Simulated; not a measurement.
Cu3Pt:

```xyz
4
Lattice="3.7100 0.0000 0.0000 0.0000 3.7100 0.0000 0.0000 0.0000 3.7100" Properties=species:S:1:pos:R:3 pbc="T T T"
Pt    0.0000    0.0000    0.0000
Cu    1.8550    1.8550    0.0000
Cu    1.8550    0.0000    1.8550
Cu    0.0000    1.8550    1.8550
```

Base run:

```yaml
Program: an electronic-structure code
Functional: PBEsol
Potentials_or_basis: all-electron LAPW, scalar-relativistic
Cutoff: 271 eV (chosen from the basis error)
Basis_error_allowed: 0.002 eV/atom
k_mesh: 7 × 7 × 7
Occupations: fermi-dirac, width 0.05 eV
Spin: no spin polarisation
```

Its results: pressure -6.1 GPa.

**Question.** The run is repeated on the same cell with these changes: functional from PBEsol to LDA. What comes out?

**Answer.** Pressure -12.0 GPa.

LDA binds more tightly than PBEsol, so the same cell stands under less pressure.

Timing: two timed runs behind this (inputs of 4 atoms) needed 19 s of wall time each, on 2 threads of Arm Neoverse V2. The hosts were shared with other jobs. The program was a development build.
